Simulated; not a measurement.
# AlNi: phonons and Grüneisen parameters, part 2 of 2

Aim: phonons by finite displacements on a 2×2×2 mesh of wavevectors, at three volumes, and the mode Grüneisen parameters. Runs: cell and atoms relaxed (PAW); reference run (PAW); volume scaled by 0.985 (PAW); volume scaled by 1.015 (PAW); mode Grüneisen parameters (PAW).

DFT r²SCAN. Earlier steps stand in the parts before.

**3. Reference run, PAW**

File input.yaml:

```yaml
crystal:
  lattice:
    - [2.86342542447, 0.0, 0.0]
    - [0.0, 2.86342542447, 0.0]
    - [0.0, 0.0, 2.86342542447]
  atoms:
    - { symbol: Al, position: [0.0, 0.0, 0.0] }
    - { symbol: Ni, position: [0.5, 0.5, 0.5] }
kpoints:
  mp_grid: { grid: [12, 12, 12] }
scf:
  occupations: { method: fermi_dirac, width: 0.08 }
hamiltonian:
  xc: r2scan
  pseudopotentials: { kind: paw }
phonons:
  qmesh: [2, 2, 2]
  qpath:
    path:
      - [0.0, 0.0, 0.0]
      - [0.0, 0.5, 0.0]
      - [0.5, 0.5, 0.0]
      - [0.0, 0.0, 0.0]
      - [0.5, 0.5, 0.5]
      - [0.0, 0.5, 0.0]
      - [0.5, 0.5, 0.5]
      - [0.5, 0.5, 0.0]
    npoints: 6
  temperatures: { t_min: 0, t_max: 1000, t_step: 100 }
```

Launch:

```sh
$ dft run input.yaml --threads 2 --pin off --max-ram 5120MiB --backend cpu --events-out ev --progress --plain --runs-dir out
```

Log:

```text
Engine: dft
Pseudopotentials: kind: paw
Pseudopotential: Al, paw, valence charge 3, recommended cutoff 500 eV (meta_gga), Al.paw
Pseudopotential: Ni, paw, valence charge 18, recommended cutoff 500 eV (meta_gga), Ni.paw
Functional definition: r2SCAN
  parameter k0 = 0.174
  parameter k1 = 0.065
  parameter a1 = 4.9479
  exchange = r2scan_x(k0 = k0, k1 = k1, a1 = a1)
  correlation = r2scan_c
Crystal: 4 atoms, lattice volume = 46.956 Å³
Basis set: ecut = 500 eV, 1229 PW (Γ), exchange–correlation on 120×120×225 points (125 copies of the dense FFT grid, shifted against one another)
Bands: 25, of which v1, the nominal top of the filled ones, is band 21 counted from 1 (20 counted from 0)
Symmetry: 32 space group operations
k-points: 112 of 864
Non-local potential: Al, projectors of the file, l = 0: 2, l = 1: 2, l = 2: 1
Non-local potential: Ni, projectors of the file, l = 0: 3, l = 1: 2, l = 2: 3, l = 3: 1
PAW form: soft (Blöchl's): semilocal exchange-correlation on the pseudo side does not see the compensation charge
PAW frozen core: Al, regenerated for the run's functional (the file was generated under x = pbe(κ = 0.804, μ = 0.2195149727645171), c = pbe(β = 0.06672455060314922))
PAW frozen core: Ni, regenerated for the run's functional (the file was generated under x = pbe(κ = 0.804, μ = 0.2195149727645171), c = pbe(β = 0.06672455060314922))
PAW one-centre angular grid: Al, 302 points (default); XC on 160 Gauss nodes
PAW one-centre angular grid: Ni, 590 points (default); XC on 160 Gauss nodes
Initial density: handed on by an earlier stage of this run
Initial wavefunctions: those handed on with the density
Functional: x = r2scan, c = r2scan; τ floored in thin density (d = 2e-4 eV/Å³)
SCF iter   1: F=—  HF=-12774.119929 eV  |F-HF|=—  |Δ(HF+E_count)|=         —  Δρ=2.31e-7  dr2=1.32e-11  dr2_τ=7.83e-14  ethr=1.49e-12  ⟨swp⟩=4.3  Hψ=9905  notcnv=0
preconditioner: auto → Kerker (q_TF=auto, 2.678 Å⁻¹)  [metal: Δε(μ)=0.072 eV  Ē_g=6.982 eV  σ=0.080 eV  W_gap=0.22  n_scr=16 (ndim 8)  ℏωp=27.6 eV  f_vac=0.000  D(μ)=1.74/eV (n_scr^D=16)]
SCF iter   2: F=-12774.119929 eV  HF=-12774.119929 eV  |F-HF|=2.18e-11  |Δ(HF+E_count)|=  3.64e-12  Δρ=2.35e-7  dr2=1.70e-11  dr2_τ=1.28e-13  ethr=1.00e-12  ⟨swp⟩=4.0  Hψ=10211  notcnv=0
SCF 1 converged in 2 iterations: F = -12774.119929 eV  dr2 = 1.70e-11
iter 1 solved again at ethr=1.00e-12 eV; its pass at ethr=3.10e-3 eV (dr2=1.70e-11 eV) is discarded
SCF iter   1: F=—  HF=-12774.119929 eV  |F-HF|=—  |Δ(HF+E_count)|=         —  Δρ=2.35e-7  dr2=1.70e-11  dr2_τ=1.28e-13  ethr=1.00e-12  ⟨swp⟩=1.8  Hψ=11272  notcnv=0
SCF iter   2: F=-12774.119929 eV  HF=-12774.119929 eV  |F-HF|=1.82e-11  |Δ(HF+E_count)|=  3.64e-12  Δρ=2.85e-7  dr2=2.17e-11  dr2_τ=1.25e-13  ethr=1.00e-12  ⟨swp⟩=4.6  Hψ=10440  notcnv=0
SCF 2 converged in 2 iterations: F = -12774.119929 eV  dr2 = 2.17e-11
phonons: the bands overlap, so this run is a metal and interpolates without the dipole-dipole term. If the crystal is really an insulator or semiconductor, its LO-TO splitting is missing
Symmetry: 2 space group operations
k-points: 242 of 864 (time reversal used)
iter 1 solved again at ethr=1.16e-7 eV; its pass at ethr=3.10e-3 eV (dr2=4.87e-5 eV) is discarded
SCF iter   1: F=—  HF=-12774.119910 eV  |F-HF|=—  |Δ(HF+E_count)|=         —  Δρ=2.23e-4  dr2=4.85e-5  dr2_τ=5.48e-7  ethr=1.16e-7  ⟨swp⟩=1.0  Hψ=23726  notcnv=0
SCF iter   2: F=—  HF=-12774.119910 eV  |F-HF|=—  |Δ(HF+E_count)|=   3.78e-7  Δρ=4.47e-4  dr2=6.20e-5  dr2_τ=3.23e-7  ethr=1.16e-7  ⟨swp⟩=2.3  Hψ=8065  notcnv=0
SCF iter   3: F=—  HF=-12774.119906 eV  |F-HF|=—  |Δ(HF+E_count)|=   4.39e-6  Δρ=1.36e-4  dr2=1.99e-5  dr2_τ=4.36e-8  ethr=1.16e-7  ⟨swp⟩=2.4  Hψ=8137  notcnv=0
SCF iter   4: F=—  HF=-12774.119906 eV  |F-HF|=—  |Δ(HF+E_count)|=   6.12e-7  Δρ=2.80e-5  dr2=1.52e-6  dr2_τ=1.81e-9  ethr=4.73e-8  ⟨swp⟩=1.0  Hψ=6059  notcnv=0
[... 6 lines left out ...]
SCF 3 converged in 10 iterations: F = -12774.119904 eV  dr2 = 3.70e-12
Symmetry: 8 space group operations
k-points: 112 of 864 (time reversal used)
[... 11 lines left out ...]
SCF 4 converged in 10 iterations: F = -12774.119904 eV  dr2 = 5.17e-13
[... 9 lines left out ...]
SCF 5 converged in 8 iterations: F = -12774.119904 eV  dr2 = 3.47e-12
Symmetry: 4 space group operations
k-points: 172 of 864 (time reversal used)
[... 10 lines left out ...]
SCF 6 converged in 9 iterations: F = -12774.119909 eV  dr2 = 2.06e-12
Basis set: ecut = 500 eV, 1195 PW (Γ), FFT grids on a1, a2, a2+a3, exchange–correlation on 120×150×150 points (125 copies of the dense FFT grid, shifted against one another)
[... 1 line left out ...]
preconditioner: auto → Kerker (q_TF=auto, 2.678 Å⁻¹)  [metal: Δε(μ)=0.072 eV  Ē_g=6.986 eV  σ=0.080 eV  W_gap=0.22  n_scr=10 (ndim 8)  ℏωp=27.6 eV  f_vac=0.000  D(μ)=1.74/eV (n_scr^D=10)]
[... 1 line left out ...]
SCF 7 converged in 2 iterations: F = -12774.119929 eV  dr2 = 2.01e-11
k-points: 260 of 864 (time reversal used)
[... 9 lines left out ...]
SCF 8 converged in 8 iterations: F = -12774.119904 eV  dr2 = 1.14e-12
[... 2 lines left out ...]
preconditioner: auto → Kerker (q_TF=auto, 2.678 Å⁻¹)  [metal: Δε(μ)=0.071 eV  Ē_g=6.986 eV  σ=0.080 eV  W_gap=0.22  n_scr=10 (ndim 8)  ℏωp=27.6 eV  f_vac=0.000  D(μ)=1.74/eV (n_scr^D=10)]
[... 8 lines left out ...]
SCF 9 converged in 9 iterations: F = -12774.119906 eV  dr2 = 3.53e-12
Basis set: ecut = 500 eV, 1243 PW (Γ), FFT grids on a1, a2, 2a1−a2+a3, exchange–correlation on 150×150×160 points (125 copies of the dense FFT grid, shifted against one another)
Symmetry: 96 space group operations
k-points: 44 of 864
[... 1 line left out ...]
preconditioner: auto → Kerker (q_TF=auto, 2.678 Å⁻¹)  [metal: Δε(μ)=0.072 eV  Ē_g=6.899 eV  σ=0.080 eV  W_gap=0.22  n_scr=14 (ndim 8)  ℏωp=27.6 eV  f_vac=0.000  D(μ)=1.74/eV (n_scr^D=14)]
[... 1 line left out ...]
SCF 10 converged in 2 iterations: F = -12774.119929 eV  dr2 = 2.05e-11
Symmetry: 6 space group operations
k-points: 98 of 864 (time reversal used)
[... 10 lines left out ...]
SCF 11 converged in 9 iterations: F = -12774.119900 eV  dr2 = 1.50e-12
iter 1 solved again at ethr=3.52e-8 eV; its pass at ethr=3.10e-3 eV (dr2=1.48e-5 eV) is discarded
SCF iter   1: F=—  HF=-12774.119921 eV  |F-HF|=—  |Δ(HF+E_count)|=         —  Δρ=1.51e-4  dr2=2.09e-5  dr2_τ=8.76e-7  ethr=3.52e-8  ⟨swp⟩=3.0  Hψ=13364  notcnv=0
SCF iter   2: F=—  HF=-12774.119917 eV  |F-HF|=—  |Δ(HF+E_count)|=   3.43e-6  Δρ=9.34e-5  dr2=8.52e-6  dr2_τ=7.97e-8  ethr=3.52e-8  ⟨swp⟩=2.2  Hψ=3086  notcnv=0
SCF iter   3: F=—  HF=-12774.119912 eV  |F-HF|=—  |Δ(HF+E_count)|=   5.23e-6  Δρ=1.89e-5  dr2=2.56e-7  dr2_τ=4.12e-9  ethr=2.03e-8  ⟨swp⟩=2.0  Hψ=3524  notcnv=0
SCF iter   4: F=—  HF=-12774.119909 eV  |F-HF|=—  |Δ(HF+E_count)|=   3.31e-6  Δρ=8.59e-6  dr2=2.06e-8  dr2_τ=3.47e-10  ethr=6.10e-10  ⟨swp⟩=2.0  Hψ=3808  notcnv=0
SCF iter   5: F=—  HF=-12774.119909 eV  |F-HF|=—  |Δ(HF+E_count)|=   2.16e-8  Δρ=2.61e-5  dr2=2.25e-7  dr2_τ=6.95e-10  ethr=4.90e-11  ⟨swp⟩=2.0  Hψ=4514  notcnv=0
SCF iter   6: F=—  HF=-12774.119909 eV  |F-HF|=—  |Δ(HF+E_count)|=   1.97e-8  Δρ=6.93e-6  dr2=1.51e-8  dr2_τ=5.59e-11  ethr=4.90e-11  ⟨swp⟩=2.0  Hψ=4340  notcnv=0
SCF iter   7: F=—  HF=-12774.119909 eV  |F-HF|=—  |Δ(HF+E_count)|=   1.68e-9  Δρ=1.24e-6  dr2=4.26e-10  dr2_τ=6.12e-12  ethr=3.59e-11  ⟨swp⟩=2.1  Hψ=3168  notcnv=0
SCF iter   8: F=—  HF=-12774.119909 eV  |F-HF|=—  |Δ(HF+E_count)|=  1.31e-10  Δρ=3.58e-7  dr2=3.41e-11  dr2_τ=7.01e-13  ethr=1.02e-12  ⟨swp⟩=2.0  Hψ=4437  notcnv=0
SCF iter   9: F=-12774.119909 eV  HF=-12774.119909 eV  |F-HF|=1.82e-12  |Δ(HF+E_count)|=  1.64e-11  Δρ=7.75e-8  dr2=2.58e-12  dr2_τ=2.75e-14  ethr=1.00e-12  ⟨swp⟩=5.8  Hψ=11371  notcnv=0
SCF 12 converged in 9 iterations: F = -12774.119909 eV  dr2 = 2.58e-12
SCF converged after 2 iterations
Free energy (F): -12774.119929 eV
Harris-Foulkes:  -12774.119929 eV  (|F-HF|=1.82e-11)
Internal energy: -12774.083627 eV  (E = F + TS)
E sigma→0 (E₀):  -12774.101778 eV
Entropy (-TS):   -0.036302 eV (-9.076 meV/atom)
Fermi energy:    14.196316 eV
--- Per-component energies (eV) ---
  E_band       = -711.757215
  E_kinetic    = 623.289694
  E_local      = -8858.924122  (includes V_loc(G=0)·N_el)
  E_nonlocal   = 1304.240156
  E_hartree    = 3821.413464
  E_xc         = -234.741930
  E_vxc        = -302.733341  (∫ρ·V_xc dr)
  E_paw        = -4241.771494  (= ΣΔE_a)
  E_vpaw       = -1141.332407  (= ΣTr[D̂ρ^β])
  E_aug_tail   = 0.000470  (compensation charges beyond the density's cutoff)
  E_vtau       = 20.875986  (kinetic-family band-sum trace: ∫τ·v_τ [+ j·A + Jᵃ·Aᵃ] dr)
  E_ewald      = -5186.869511
  E_core_change = -0.720353  (= ΣΔE_core)
  E_smearing   = -0.036302  (= −TS)
  E_closure    = -0.000000  (closes the sum)
  Σ components = -12774.119929   (vs F -12774.119929, Δ=0.00e0)
--- Forces (eV/Å), atoms counted from 1 ---
  atom   1  Al     0.00000000    -0.00000000     0.00000000
  atom   2  Ni     0.00000000     0.00000000     0.00000000
  atom   3  Al     0.00000000     0.00000000     0.00000000
  atom   4  Ni     0.00000000     0.00000000     0.00000000
  max |Σ_I F_I| component: 2.76e-30 eV/Å
--- Band table (eV; the first three rows and the last of 112) ---
  k-point 0: bands = ["-92.8357", "-92.8340", "-51.7854", "-51.7588", "-51.7588", "-51.7588", "-51.7568", "-51.7568", "2.2750", "6.8183", "6.8598", "10.7159", "10.7159", "11.2461", "11.7745", "11.7745", "12.5261", "12.5261", "12.5261", "12.6199", "13.5122", "20.1051", "20.1051", "20.1051", "22.6106"]
  k-point 1: bands = ["-92.8356", "-92.8341", "-51.7836", "-51.7606", "-51.7587", "-51.7587", "-51.7569", "-51.7569", "2.4115", "5.5337", "8.2186", "10.7019", "10.7492", "11.2082", "11.8182", "11.8182", "12.4673", "12.4673", "12.5323", "12.6136", "13.6145", "18.7394", "20.2839", "20.2839", "22.6191"]
  k-point 2: bands = ["-92.8352", "-92.8344", "-51.7788", "-51.7654", "-51.7583", "-51.7583", "-51.7573", "-51.7573", "2.8181", "4.4003", "9.4628", "10.6105", "10.8417", "11.1065", "11.9416", "11.9416", "12.3144", "12.3144", "12.5494", "12.5963", "14.0452", "16.7520", "20.7980", "20.7980", "22.6222"]
  k-point 111: bands = ["-92.8315", "-92.8315", "-51.7816", "-51.7816", "-51.7816", "-51.7816", "-51.7675", "-51.7675", "9.1161", "9.1161", "10.1465", "10.1465", "10.1465", "10.1465", "11.6590", "11.6590", "13.1335", "13.1335", "13.7171", "13.7171", "13.7171", "13.7171", "15.8856", "15.8856", "17.2917"]
--- Phonons: 8 displaced members + 3 references (amplitude of the first 0.0025 Å, Σ member SCF iterations 72) ---
  ASR residual: 6.303e-4 → 0.000e0 eV/Å²; symmetrization residual: 1.528e-4 eV/Å²
  largest component of a force at the reference: 1.6e-30 eV/Å
  ASR residual per site (eV/Å²): 4.78e-4 6.30e-4
  Γ frequencies (cm⁻¹): 0.00 0.00 0.00 308.26 308.26 308.26
--- Phonons (by wavevector): 4 wavevectors in 3 supercells ---
  supercell 1 (2 cells, vectors [1, 0, 0], [0, 1, 0], [0, 0, 2] in multiples of the cell's): 4 displaced members by 0.0025 Å; free energy -12774.119929 eV; taken off its force constants: by the sum rule 2.7e-4, by the symmetrisation 1.3e-4 eV/Å²
  symmetry images taken by strict's conditions (phonons.symmetry_images: auto; settled by no image being taken that strict refuses)
  supercell 2 (2 cells, vectors [1, 0, 0], [0, 1, -1], [0, 0, 2] in multiples of the cell's): 2 displaced members by 0.0025 Å; free energy -12774.119929 eV; taken off its force constants: by the sum rule 6.3e-4, by the symmetrisation 1.5e-4 eV/Å²; Γ matrix within 1.7e-4 eV/Å² of supercell 1's
  symmetry images taken by strict's conditions (phonons.symmetry_images: auto; settled by no image being taken that strict refuses)
  supercell 3 (2 cells, vectors [0, 1, -1], [-1, 1, 0], [0, 0, 2] in multiples of the cell's): 2 displaced members by 0.0025 Å; free energy -12774.119929 eV; taken off its force constants: by the sum rule 5.9e-4, by the symmetrisation 1.3e-4 eV/Å²; Γ matrix within 1.5e-4 eV/Å² of supercell 1's
  symmetry images taken by strict's conditions (phonons.symmetry_images: auto; settled by no image being taken that strict refuses)
  q = [0.0000, 0.0000, 0.0000] (star 1, supercell 1; hermiticity 0.00e0, symmetrization 4.08e-6): 0.00 0.00 0.00 308.26 308.26 308.26
  q = [0.0000, 0.0000, -0.5000] (star 3, supercell 1; hermiticity 9.13e-17, symmetrization 1.73e-16): 177.20 177.20 211.53 276.91 276.91 377.44
  q = [0.0000, -0.5000, -0.5000] (star 3, supercell 2; hermiticity 8.92e-17, symmetrization 4.01e-16): 138.17 138.17 200.60 269.26 362.48 362.48
  q = [-0.5000, -0.5000, -0.5000] (star 1, supercell 3; hermiticity 8.53e-17, symmetrization 7.66e-16): 174.63 174.63 174.63 349.07 349.07 349.07
  joined force constants: q→R imaginary residual 1.89e-17
  density of states and harmonic sums: on the 22×22×22 q-mesh, interpolated from the force constants of a 2×2×2 supercell (no non-analytic term)
  largest difference from the sums on the solved wave vectors: F 6.44e-2 eV, S 9.67e-5 and C_V 3.23e-5 eV/K
  zero-point energy: 0.090329 eV/cell   skipped modes (ω ≤ 0): 3   left out of the sums: 4.70e-5 of the cell's modes: C_V's classical limit lies that fraction below 3 k_B per atom; for a crystal, a wire or a layer, F and S can be off by more, and a phonons.interpolated_qmesh denser along its periods is the remedy for the sampling
```

Wall time 4 min (2 threads of Arm Neoverse V1, shared host); peak memory 0.87 GiB.

Wavenumbers in cm⁻¹ (negative: unstable):

```csv
q,modes
Γ,0.0 0.0 0.0 308.3 308.3 308.3
X,177.2 177.2 211.5 276.9 276.9 377.4
M,138.2 138.2 200.6 269.3 362.5 362.5
R,174.6 174.6 174.6 349.1 349.1 349.1
```

```csv
T (K),F (eV/cell),S (k_B/atom),C_V (k_B/atom)
0,0.0903,0.00,0.00
100,0.0870,0.65,1.30
200,0.0645,1.93,2.31
300,0.0222,2.94,2.65
400,-0.0355,3.73,2.80
500,-0.1053,4.36,2.87
600,-0.1851,4.88,2.91
700,-0.2733,5.33,2.93
800,-0.3687,5.73,2.95
900,-0.4705,6.08,2.96
1000,-0.5779,6.39,2.97
```

**4. Volume scaled by 0.985, PAW**

Edit input.yaml of step 3 so:

```diff
@@ -2,5 +2,5 @@
   lattice:
-    - [2.86342542447, 0.0, 0.0]
-    - [0.0, 2.86342542447, 0.0]
-    - [0.0, 0.0, 2.86342542447]
+    - [2.84903610914, 0.0, 0.0]
+    - [0.0, 2.84903610914, 0.0]
+    - [0.0, 0.0, 2.84903610914]
   atoms:
```

Launch:

```sh
$ dft run input.yaml --threads 2 --pin off --max-ram 5120MiB --backend cpu --events-out ev --progress --plain --runs-dir out
```

Log, shortened:

```text
[...]
[... 4 set-up lines as earlier in the session ...]
[...]
Crystal: 4 atoms, lattice volume = 46.251 Å³
Basis set: ecut = 500 eV, 1173 PW (Γ), exchange–correlation on 120×120×225 points (125 copies of the dense FFT grid, shifted against one another)
Bands: 25, of which v1, the nominal top of the filled ones, is band 21 counted from 1 (20 counted from 0)
[... 1 set-up line as earlier in the session ...]
k-points: 112 of 864
[...]
SCF iter   1: F=—  HF=-12774.113851 eV  |F-HF|=—  |Δ(HF+E_count)|=         —  Δρ=2.65e-7  dr2=1.64e-11  dr2_τ=2.18e-13  ethr=1.49e-12  ⟨swp⟩=4.4  Hψ=9938  notcnv=0
[...]
  symmetry images taken by strict's conditions (phonons.symmetry_images: auto; settled by no image being taken that strict refuses)
  q = [0.0000, 0.0000, 0.0000] (star 1, supercell 1; hermiticity 0.00e0, symmetrization 4.77e-6): -0.00 -0.00 -0.00 317.22 317.22 317.22
  q = [0.0000, 0.0000, -0.5000] (star 3, supercell 1; hermiticity 9.05e-17, symmetrization 1.64e-16): 182.51 182.51 218.08 283.69 283.69 387.02
  q = [0.0000, -0.5000, -0.5000] (star 3, supercell 2; hermiticity 8.94e-17, symmetrization 5.69e-16): 141.76 141.76 205.87 275.77 373.19 373.19
  q = [-0.5000, -0.5000, -0.5000] (star 1, supercell 3; hermiticity 8.57e-17, symmetrization 9.08e-16): 181.62 181.62 181.62 357.95 357.95 357.95
  joined force constants: q→R imaginary residual 1.93e-17
  density of states and harmonic sums: on the 22×22×22 q-mesh, interpolated from the force constants of a 2×2×2 supercell (no non-analytic term)
  largest difference from the sums on the solved wave vectors: F 6.37e-2 eV, S 9.60e-5 and C_V 3.23e-5 eV/K
[...]
```

Wall time 3.8 min (2 threads of Arm Neoverse V1, shared host); peak memory 0.86 GiB.

Wavenumbers in cm⁻¹ (negative: unstable):

```csv
q,modes
Γ,0.0 0.0 0.0 317.2 317.2 317.2
X,182.5 182.5 218.1 283.7 283.7 387.0
M,141.8 141.8 205.9 275.8 373.2 373.2
R,181.6 181.6 181.6 357.9 357.9 357.9
```

**5. Volume scaled by 1.015, PAW**

Edit input.yaml of step 4 so:

```diff
@@ -2,5 +2,5 @@
   lattice:
-    - [2.84903610914, 0.0, 0.0]
-    - [0.0, 2.84903610914, 0.0]
-    - [0.0, 0.0, 2.84903610914]
+    - [2.8776715566, 0.0, 0.0]
+    - [0.0, 2.8776715566, 0.0]
+    - [0.0, 0.0, 2.8776715566]
   atoms:
```

Launch:

```sh
$ dft run input.yaml --threads 2 --pin off --max-ram 5120MiB --backend cpu --events-out ev --progress --plain --runs-dir out
```

Log, shortened:

```text
[...]
[... 4 set-up lines as earlier in the session ...]
[...]
Crystal: 4 atoms, lattice volume = 47.660 Å³
Basis set: ecut = 500 eV, 1229 PW (Γ), exchange–correlation on 120×120×225 points (125 copies of the dense FFT grid, shifted against one another)
Bands: 25, of which v1, the nominal top of the filled ones, is band 21 counted from 1 (20 counted from 0)
[... 1 set-up line as earlier in the session ...]
k-points: 112 of 864
[...]
SCF iter   1: F=—  HF=-12774.114387 eV  |F-HF|=—  |Δ(HF+E_count)|=         —  Δρ=1.69e-7  dr2=5.72e-12  dr2_τ=1.49e-13  ethr=1.49e-12  ⟨swp⟩=4.3  Hψ=9864  notcnv=0
[...]
  symmetry images taken by strict's conditions (phonons.symmetry_images: auto; settled by no image being taken that strict refuses)
  q = [0.0000, 0.0000, 0.0000] (star 1, supercell 1; hermiticity 0.00e0, symmetrization 3.27e-6): -0.00 -0.00 -0.00 299.48 299.48 299.48
  q = [0.0000, 0.0000, -0.5000] (star 3, supercell 1; hermiticity 9.21e-17, symmetrization 3.64e-16): 171.99 171.99 205.17 270.28 270.28 368.11
  q = [0.0000, -0.5000, -0.5000] (star 3, supercell 2; hermiticity 8.90e-17, symmetrization 4.23e-16): 134.65 134.65 195.43 262.89 352.03 352.03
  q = [-0.5000, -0.5000, -0.5000] (star 1, supercell 3; hermiticity 8.49e-17, symmetrization 8.08e-16): 167.78 167.78 167.78 340.42 340.42 340.42
  joined force constants: q→R imaginary residual 1.85e-17
  density of states and harmonic sums: on the 22×22×22 q-mesh, interpolated from the force constants of a 2×2×2 supercell (no non-analytic term)
  largest difference from the sums on the solved wave vectors: F 6.52e-2 eV, S 9.75e-5 and C_V 3.23e-5 eV/K
[...]
```

It took 3.8 min on 2 threads of Arm Neoverse V1, shared host; peak memory 0.86 GiB.

Wavenumbers in cm⁻¹ (negative: unstable):

```csv
q,modes
Γ,0.0 0.0 0.0 299.5 299.5 299.5
X,172.0 172.0 205.2 270.3 270.3 368.1
M,134.7 134.7 195.4 262.9 352.0 352.0
R,167.8 167.8 167.8 340.4 340.4 340.4
```

**6. Mode Grüneisen parameters, PAW**

These follow from the three phonon runs above, mode by mode: γ = −d ln ω / d ln V.

```csv
q,wavenumber (cm⁻¹),γ
Γ,308.3 ×3,1.92
X,177.2 ×2,1.98
X,211.5,2.04
X,276.9 ×2,1.61
X,377.4,1.67
M,138.2 ×2,1.72
M,200.6,1.74
M,269.3,1.59
M,362.5 ×2,1.95
R,174.6 ×3,2.64
R,349.1 ×3,1.67
```

**7. All runs together**

| run | volume (Å³/atom) | lowest on the mesh (cm⁻¹) | highest on the mesh, without the LO shift (cm⁻¹) | zero-point energy (meV/atom) |
| --- | --- | --- | --- | --- |
| reference run, PAW | 11.739 | 0.0 | 377.4 | 45.2 |
| volume scaled by 0.985, PAW | 11.563 | 0.0 | 387.0 | 46.4 |
| volume scaled by 1.015, PAW | 11.915 | 0.0 | 368.1 | 43.9 |

Optical modes at Γ (point group m-3m), without the LO shift:

```csv
cm⁻¹,modes,symmetry,active in,moves most
308.3,3,T1u,infrared,Al
```

**8. Results**

What follows sums up all 2 parts.

| quantity | value |
| --- | --- |
| highest mode on the mesh, without the LO shift (PAW) | 377 cm⁻¹ |
| optical modes at Γ | 308 (T1u) cm⁻¹ |
| mean Grüneisen parameter at 300 K (PAW) | 1.86 |

What this shows: No mode on the mesh is unstable; the highest lies at 377 cm⁻¹ by PAW. Weighted by heat capacity at 300 K the mean Grüneisen parameter of the sampled modes is 1.86, which points to expansion on heating. Each set of modes is computed in the harmonic approximation. Cautions: frozen-core PAW files fitted under PBE, their cores solved anew for the functional of the run; responses of metals move with mesh and smearing.
